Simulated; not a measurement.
Input and command of a plane-wave DFT calculation:

```yaml
crystal:
  lattice:
    - [2.06884123, 1.194446041, 6.7563842473]
    - [-2.06884123, 1.194446041, 6.7563842473]
    - [0.0, -2.3888920821, 6.7563842473]
  atoms:
    - { symbol: Al, position: [0.9997242425, 0.9997242425, 0.9997242425] }
    - { symbol: Ga, position: [0.5001884121, 0.5001884121, 0.5001884121] }
    - { symbol: As, position: [0.1249249801, 0.1249249801, 0.1249249801] }
    - { symbol: As, position: [0.6251633654, 0.6251633654, 0.6251633654] }
basis:
  ecutwfc: 420
kpoints:
  mp_grid: { grid: [12, 12, 12] }
hamiltonian:
  xc: pbesol
scf:
  occupations: { method: gaussian, width: 0.02 }
output:
  forces: true
  stress: true
  eigenvalues: true
relax:
  adjacent_minimum: "off"
  f_tol: 0.01
  max_steps: 30
  cell: { stress_tol: 0.1, fix: [volume] }
```

```bash
dft run input.yaml --threads 1 --pin off --max-ram 2560MiB --backend cpu --events-out ev --progress --plain --runs-dir out
```

Processor: Intel(R) Xeon(R) Platinum 8488C (Sapphire Rapids), 1 thread, on a host shared with other jobs.

**Question.** How long does it run, and how much memory does it take?

**Answer.** About 58 s on 1 thread of Intel(R) Xeon(R) Platinum 8488C (Sapphire Rapids) (shared host), peak memory 0.71 GiB. It solves 28 bands at 189 k points (the mesh reduced by the symmetry that the task leaves, which can be less than the crystal's) with about 1919 plane waves, in 12 SCF iterations over 2 ionic steps.
